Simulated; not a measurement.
# ZrC (Fm-3m): a series of runs

One crystal, ZrC, is run at these levels: BLYP+D4, PBE; tasks: relaxation of cell and atoms, single point.

All numbers are computed with an electronic-structure code; they aren't measurements. Logs are shortened: lines on timing, memory, paths and dates and some standing lists are left out, and cuts for length are marked.

## 1. The crystal as given

The structure is cubic, space group Fm-3m (No. 225). Conventional cell: a = 4.730 Å, b = 4.730 Å, c = 4.730 Å, α = 90.00°, β = 90.00°, γ = 90.00°. Zr (site symmetry m-3m) is surrounded by 6 C at 2.37 Å. C (site symmetry m-3m) has 6 Zr at 2.37 Å as nearest neighbours.

## 2. Relaxation of cell and atoms, BLYP+D4

The input, input.yaml:

```yaml
crystal:
  lattice:
    - [0.0, 2.365, 2.365]
    - [2.365, 0.0, 2.365]
    - [2.365, 2.365, 0.0]
  atoms:
    - { symbol: Zr, position: [0.5, 0.5, 0.5] }
    - { symbol: C, position: [0.0, 0.0, 0.0] }
hamiltonian:
  xc: blyp
  pseudopotentials: { kind: paw }
  dispersion: d4
kpoints:
  mp_grid: { grid: [10, 10, 10] }
scf:
  occupations: { method: fermi_dirac, width: 0.05 }
output:
  forces: true
  stress: true
  write_density: true
  write_potential: true
  elf: true
  volumetric_format: npy
relax:
  f_tol: 0.01
  max_steps: 40
  cell: { stress_tol: 0.05 }
```

Potentials or basis: built-in PAW.

Command:

```
> dft run input.yaml --threads 2 --pin off --max-ram 5632MiB --backend cpu --events-out ev --progress --plain --runs-dir out
```

The program printed:

```text
Warning: RAYON_NUM_THREADS=2 ignored (pool sized by the plan → 2); use --threads N
Engine: dft, aarch64-unknown-linux-gnu
Pseudopotentials: kind: paw
Pseudopotential: Zr, paw, valence charge 12, recommended cutoff 420 eV (normal), Zr.paw
Pseudopotential: C, paw, valence charge 4, recommended cutoff 420 eV (normal), C.paw
Functional definition: BLYP
  parameter beta = 0.0042
  parameter a = 0.04918
  parameter b = 0.132
  parameter c = 0.2533
  parameter d = 0.349
  exchange = b88_x(beta = beta)
  correlation = lyp_c(a = a, b = b, c = c, d = d)
Crystal: 2 atoms, lattice volume = 26.456 Å³
Basis set: ecut = 420 eV, 531 PW (Γ), exchange–correlation on 48×48×48 points (8 copies of the dense FFT grid, shifted against one another)
Bands: 12, of which v1, the nominal top of the filled ones, is band 8 counted from 1 (7 counted from 0)
Symmetry: 48 space group operations
Space group: Fm-3m (ITA 225), of the structure as read, at distance tolerance 3.0e-5 Å
k-points: 47 of 1000
Non-local potential: Zr, projectors of the file, l = 0: 3, l = 1: 2, l = 2: 2, l = 3: 2
Non-local potential: C, projectors of the file, l = 0: 2, l = 1: 2, l = 2: 1
PAW form: soft (Blöchl's): semilocal exchange-correlation on the pseudo side does not see the compensation charge
PAW frozen core: Zr, regenerated for the run's functional, and the local potential with it (the file was generated under x = pbe(κ = 0.804, μ = 0.2195149727645171), c = pbe(β = 0.06672455060314922))
PAW frozen core: C, regenerated for the run's functional, and the local potential with it (the file was generated under x = pbe(κ = 0.804, μ = 0.2195149727645171), c = pbe(β = 0.06672455060314922))
PAW one-centre angular grid: Zr, 590 points (default); XC on 64 Gauss nodes
PAW one-centre angular grid: C, 110 points (default); XC on 64 Gauss nodes
Initial density: superposition of atomic densities (neutral atoms: chi_scale 0, normalization atom), corrected by the library's trained network
Initial wavefunctions: pseudopotential atomic-orbital guess
Functional: x = b88, c = lyp
SCF iter   1: F=—  HF=-4450.953310 eV  |F-HF|=—  |Δ(HF+E_count)|=         —  Δρ=2.48e-2  dr2=2.03e-1  ethr=1.77e-3  ⟨swp⟩=5.0  Hψ=2836  notcnv=0
preconditioner: auto → none  [insulator: Δε(μ)=0.129 eV  Ē_g=17.956 eV  σ=0.050 eV  W_gap=0.56  n_scr=8 (ndim 8)  ℏωp=27.0 eV  f_vac=0.000  D(μ)=0.21/eV (n_scr^D=0)  ε∞_Penn≈3.3]
SCF iter   2: F=—  HF=-4450.909936 eV  |F-HF|=—  |Δ(HF+E_count)|=   4.34e-2  Δρ=6.03e-3  dr2=1.33e-2  ethr=1.27e-3  ⟨swp⟩=2.0  Hψ=1085  notcnv=0
SCF iter   3: F=—  HF=-4450.907164 eV  |F-HF|=—  |Δ(HF+E_count)|=   2.77e-3  Δρ=7.21e-4  dr2=1.39e-4  ethr=8.29e-5  ⟨swp⟩=2.0  Hψ=823  notcnv=0
SCF iter   4: F=—  HF=-4450.907165 eV  |F-HF|=—  |Δ(HF+E_count)|=   1.02e-6  Δρ=1.13e-4  dr2=1.14e-6  ethr=8.67e-7  ⟨swp⟩=2.5  Hψ=869  notcnv=0
SCF iter   5: F=—  HF=-4450.907173 eV  |F-HF|=—  |Δ(HF+E_count)|=   8.21e-6  Δρ=2.24e-5  dr2=1.30e-7  ethr=7.12e-9  ⟨swp⟩=2.0  Hψ=926  notcnv=0
SCF iter   6: F=-4450.907173 eV  HF=-4450.907173 eV  |F-HF|=1.44e-9  |Δ(HF+E_count)|=   3.87e-8  Δρ=2.46e-6  dr2=5.73e-10  ethr=6.25e-10  ⟨swp⟩=7.3  Hψ=2833  notcnv=0
SCF 1 converged in 6 iterations: F = -4450.907173 eV  dr2 = 5.73e-10
relax step   1: F+E_penalty+E_count = -4450.90717342 eV  Δ(F+E_penalty+E_count) = +0.000e0 eV  max|allowed force component| = 1.226e-29 eV/Å  Δτ_max = 0.0000 Å  P = -2.141 GPa  Ω = 26.456 Å³  (6 SCF iters, dr2 threshold 1.00e-7 eV, accepted)
Crystal: 2 atoms, lattice volume = 25.955 Å³
Initial density: handed on by an earlier stage of this run
Initial wavefunctions: those handed on with the density
iter 1 solved again at ethr=2.81e-5 eV; its pass at ethr=3.10e-3 eV (dr2=4.50e-3 eV) is discarded
SCF iter   1: F=—  HF=-4450.909098 eV  |F-HF|=—  |Δ(HF+E_count)|=         —  Δρ=3.39e-3  dr2=3.93e-3  ethr=2.81e-5  ⟨swp⟩=1.0  Hψ=3663  notcnv=0
preconditioner: auto → none  [metal: Δε(μ)=0.107 eV  Ē_g=17.997 eV  σ=0.050 eV  W_gap=0.48  n_scr=8 (ndim 8)  ℏωp=27.3 eV  f_vac=0.000  D(μ)=0.28/eV (n_scr^D=0)]
SCF iter   2: F=—  HF=-4450.908300 eV  |F-HF|=—  |Δ(HF+E_count)|=   7.99e-4  Δρ=9.63e-4  dr2=3.51e-4  ethr=2.46e-5  ⟨swp⟩=2.0  Hψ=652  notcnv=0
SCF iter   3: F=—  HF=-4450.908222 eV  |F-HF|=—  |Δ(HF+E_count)|=   7.82e-5  Δρ=1.34e-4  dr2=4.84e-6  ethr=2.20e-6  ⟨swp⟩=2.0  Hψ=671  notcnv=0
SCF iter   4: F=—  HF=-4450.908224 eV  |F-HF|=—  |Δ(HF+E_count)|=   2.62e-6  Δρ=2.51e-5  dr2=8.68e-8  ethr=3.03e-8  ⟨swp⟩=2.5  Hψ=832  notcnv=0
iter 5 did not close the SCF: its close was put off for the readings that it lacked (scf_convergence_deferred on its scf_iter line)
SCF iter   5: F=-4450.908224 eV  HF=-4450.908224 eV  |F-HF|=2.78e-10  |Δ(HF+E_count)|=   9.28e-8  Δρ=1.64e-6  dr2=3.42e-10  ethr=5.42e-10  ⟨swp⟩=2.6  Hψ=924  notcnv=0
[... 44 lines left out ...]
SCF iter   5: F=-4450.909007 eV  HF=-4450.909007 eV  |F-HF|=9.09e-13  |Δ(HF+E_count)|=  1.36e-11  Δρ=2.61e-8  dr2=1.82e-13  ethr=1.00e-12  ⟨swp⟩=1.0  Hψ=564  notcnv=0
iter 6 did not close the SCF: its close was put off for the readings that it lacked (scf_convergence_deferred on its scf_iter line)
SCF iter   6: F=-4450.909007 eV  HF=-4450.909007 eV  |F-HF|=0.00e0  |Δ(HF+E_count)|=    0.00e0  Δρ=7.25e-9  dr2=1.49e-14  ethr=1.00e-12  ⟨swp⟩=1.0  Hψ=564  notcnv=0
SCF iter   7: F=-4450.909007 eV  HF=-4450.909007 eV  |F-HF|=1.82e-12  |Δ(HF+E_count)|=    0.00e0  Δρ=2.19e-9  dr2=1.57e-15  ethr=1.00e-12  ⟨swp⟩=2.9  Hψ=1778  notcnv=0
SCF 5 converged in 7 iterations: F = -4450.909007 eV  dr2 = 1.57e-15
relax step   5: F+E_penalty+E_count = -4450.90900704 eV  Δ(F+E_penalty+E_count) = -1.068e-5 eV  max|allowed force component| = 1.127e-29 eV/Å  Δτ_max = 0.0000 Å  P = -0.001 GPa  Ω = 26.192 Å³  energy of the carried Pulay correction = +9.695e-6 eV  (7 SCF iters, accepted)
iter 1 solved again at ethr=2.90e-8 eV; its pass at ethr=3.10e-3 eV (dr2=4.64e-6 eV) is discarded
SCF iter   1: F=—  HF=-4450.909005 eV  |F-HF|=—  |Δ(HF+E_count)|=         —  Δρ=1.00e-6  dr2=3.10e-10  ethr=2.90e-8  ⟨swp⟩=3.0  Hψ=4600  notcnv=0
eigensolver tolerance schedule: the retry pair's looser diagonalisation over-reported the residual by 14983.26 of it (diagonalisation noise at 0.16 of the residual, at the tolerance the schedule requests for it); recorded, not acted on — ethr = c·dr2/N_el stays at c = 1.0e-1
preconditioner: auto → none  [insulator: Δε(μ)=0.127 eV  Ē_g=17.950 eV  σ=0.050 eV  W_gap=0.55  n_scr=8 (ndim 8)  ℏωp=27.1 eV  f_vac=0.000  D(μ)=0.29/eV (n_scr^D=0)  ε∞_Penn≈3.3]
SCF iter   2: F=—  HF=-4450.909007 eV  |F-HF|=—  |Δ(HF+E_count)|=   2.34e-6  Δρ=5.91e-7  dr2=1.20e-10  ethr=1.94e-12  ⟨swp⟩=3.0  Hψ=1082  notcnv=0
SCF iter   3: F=—  HF=-4450.909007 eV  |F-HF|=—  |Δ(HF+E_count)|=  1.27e-11  Δρ=3.52e-7  dr2=4.05e-11  ethr=1.00e-12  ⟨swp⟩=1.0  Hψ=564  notcnv=0
iter 4 did not close the SCF: its close was put off for the readings that it lacked (scf_convergence_deferred on its scf_iter line)
SCF iter   4: F=-4450.909007 eV  HF=-4450.909007 eV  |F-HF|=9.09e-12  |Δ(HF+E_count)|=  1.82e-12  Δρ=2.21e-7  dr2=1.54e-11  ethr=1.00e-12  ⟨swp⟩=1.0  Hψ=564  notcnv=0
iter 5 did not close the SCF: its close was put off for the readings that it lacked (scf_convergence_deferred on its scf_iter line)
SCF iter   5: F=-4450.909007 eV  HF=-4450.909007 eV  |F-HF|=4.55e-12  |Δ(HF+E_count)|=  1.82e-12  Δρ=1.86e-7  dr2=1.08e-11  ethr=1.00e-12  ⟨swp⟩=1.0  Hψ=564  notcnv=0
iter 6 did not close the SCF: its close was put off for the readings that it lacked (scf_convergence_deferred on its scf_iter line)
SCF iter   6: F=-4450.909007 eV  HF=-4450.909007 eV  |F-HF|=1.82e-12  |Δ(HF+E_count)|=  1.82e-12  Δρ=9.54e-8  dr2=2.64e-12  ethr=1.00e-12  ⟨swp⟩=1.0  Hψ=564  notcnv=0
iter 7 did not close the SCF: its close was put off for the readings that it lacked (scf_convergence_deferred on its scf_iter line)
SCF iter   7: F=-4450.909007 eV  HF=-4450.909007 eV  |F-HF|=9.09e-13  |Δ(HF+E_count)|=  9.09e-13  Δρ=7.43e-8  dr2=1.68e-12  ethr=1.00e-12  ⟨swp⟩=1.0  Hψ=564  notcnv=0
SCF iter   8: F=-4450.909007 eV  HF=-4450.909007 eV  |F-HF|=9.09e-13  |Δ(HF+E_count)|=    0.00e0  Δρ=1.21e-8  dr2=3.39e-14  ethr=1.00e-12  ⟨swp⟩=3.2  Hψ=2074  notcnv=0
SCF 6 converged in 8 iterations: F = -4450.909007 eV  dr2 = 3.39e-14
relax step   6: F+E_penalty+E_count = -4450.90900704 eV  Δ(F+E_penalty+E_count) = +0.000e0 eV  max|allowed force component| = 7.790e-30 eV/Å  Δτ_max = 0.0000 Å  P = -0.001 GPa  Ω = 26.192 Å³  stress off target by 1.14e-3 GPa  SCF on the basis re-selected at this cell (its energy is not comparable with the rows above)  (8 SCF iters)
basis re-selected at this cell: Δ(F+E_penalty+E_count) = +0.000e0 eV, ΔP = -0.000 GPa vs the last step (what re-selecting the basis moved, of the pressure what is left beyond the Pulay correction that the steps carried, after the strain that the cell walked since its last selection, with what the two solves' SCF thresholds leave and, on support functions, any second-order correction that the steps lacked; it is no measure of the basis error at this ecutwfc). This SCF's stress stands 1.14e-3 GPa from its target on what of the cell is left free (relax.cell.stress_tol is 5.00e-2 GPa) and its largest allowed force component is 7.79e-30 eV/Å (relax.f_tol is 1.00e-2 eV/Å): within both
SCF converged after 8 iterations
Free energy (F): -4450.909007 eV
Harris-Foulkes:  -4450.909007 eV  (|F-HF|=9.09e-13)
Internal energy: -4450.906524 eV  (E = F + TS)
E sigma→0 (E₀):  -4450.907766 eV
Entropy (-TS):   -0.002483 eV (-1.241 meV/atom)
Fermi energy:    15.216460 eV
--- Per-component energies (eV) ---
  E_band       = -44.423577
  E_kinetic    = 424.271843
  E_local      = -604.022711  (includes V_loc(G=0)·N_el)
  E_nonlocal   = 105.710418
  E_hartree    = 181.765806
  E_xc         = -208.016683
  E_vxc        = -248.038958  (∫ρ·V_xc dr)
  E_paw        = -3069.637526  (= ΣΔE_a)
  E_vpaw       = -85.875824  (= ΣTr[D̂ρ^β])
  E_aug_tail   = 0.000040  (compensation charges beyond the density's cutoff)
  E_ewald      = -1280.139763
  E_disp       = -0.920501  (pairwise vdW)
  E_core_change = 0.082552  (= ΣΔE_core)
  E_smearing   = -0.002483  (= −TS)
  E_closure    = -0.000000  (closes the sum)
  Σ components = -4450.909007   (vs F -4450.909007, Δ=0.00e0)
--- Forces (eV/Å), atoms counted from 1 ---
  atom   1  Zr     0.00000000    -0.00000000    -0.00000000
  atom   2  C     -0.00000000     0.00000000     0.00000000
  max |Σ_I F_I| component: 1.39e-29 eV/Å
--- Stress (GPa, compression-positive) ---
       -0.001142      -0.000000      -0.000000
       -0.000000      -0.001142      -0.000000
        0.000000      -0.000000      -0.001142
  P = ⅓ Tr σ = -0.0011 GPa (-0.011 kbar)
--- Band table (eV; the first three rows and the last of 47) ---
  k-point 0: bands = ["-33.1186", "-10.8182", "-10.8182", "-10.8182", "4.0205", "16.1008", "16.1008", "16.1008", "16.3049", "16.3049", "16.3049", "17.9534"]
  k-point 1: bands = ["-33.1096", "-10.8999", "-10.8254", "-10.8254", "4.2379", "14.8568", "15.1176", "15.1176", "16.6595", "16.6595", "17.0923", "19.0362"]
  k-point 2: bands = ["-33.0860", "-11.1081", "-10.8441", "-10.8441", "4.8363", "13.3099", "13.9467", "13.9467", "17.2900", "17.2900", "17.6886", "20.8712"]
  k-point 46: bands = ["-32.9921", "-11.3625", "-11.2331", "-11.1039", "5.7102", "12.8112", "13.0048", "13.0059", "17.5964", "19.2251", "20.6655", "21.6580"]
--- Relaxed structure (4 steps of the walk, 4 accepted, 2 SCFs on fresh bases) ---
  F+E_penalty+E_count = -4450.90900704 eV   max|allowed force component| = 7.790e-30 eV/Å   (the final SCF, on the basis selected at the relaxed cell)
  cell:  # Å, volume = 26.1917 Å³
    - [-1.7833802115134564e-33, 2.3571004015635997, 2.3571004015635997]
    - [2.3571004015635997, -7.133520846053826e-34, 2.3571004015635997]
    - [2.3571004015635997, 2.3571004015635997, -1.0700281269080738e-33]
  atoms:
    - { symbol: Zr, position: [0.5, 0.5, 0.5] }
    - { symbol: C, position: [-8.48277811932779e-37, -2.1206945301068223e-36, -7.21036140216235e-36] }
```

It took 4.8 s on 2 threads of Arm Neoverse V1, shared host; peak memory 0.3 GiB.

What came out:

```yaml
Free_energy: -4450.9090 eV
Relaxed_volume: 13.10 Å³/atom
Relaxed_cell: a = 3.333 Å, b = 3.333 Å, c = 3.333 Å, α = 60.00°, β = 60.00°, γ = 60.00°
Space_group_after_relaxing_to_0.05_Å: Fm-3m (No. 225)
Energy_gained_by_relaxing: 0.9 meV/atom
Ionic_steps: 6
Pressure_after_relaxing: 0.0 GPa
Band_gap_on_the_k_mesh: none (metal or under the smearing width)
```

Step by step:
```
step  energy change (eV)  largest force (eV/Å)  volume (Å³)
   1              0.0000                0.0000        26.46
   2             -0.0011                0.0000        25.95
   3             -0.0022                0.0000        26.20
   4             -0.0018                0.0000        26.20
   5             -0.0018                0.0000        26.19
   6             -0.0018                0.0000        26.19
```

Final structure:
```
Zr C
1.0
     0.00000    2.35710    2.35710
     2.35710    0.00000    2.35710
     2.35710    2.35710    0.00000
Zr C
1 1
Cartesian
  2.3571 2.3571 2.3571
  0.0000 0.0000 0.0000
```

Caveat: the plane-wave basis is chosen anew once the cell has moved, so the energies of steps on either side of that aren't comparable; pairwise dispersion overbinds metals, which lowers pressure and volume; the PAW data sets come from PBE, with cores solved anew for the run's functional, which leaves a small shift of forces and pressure.

(Continued in part 2 of 2.)
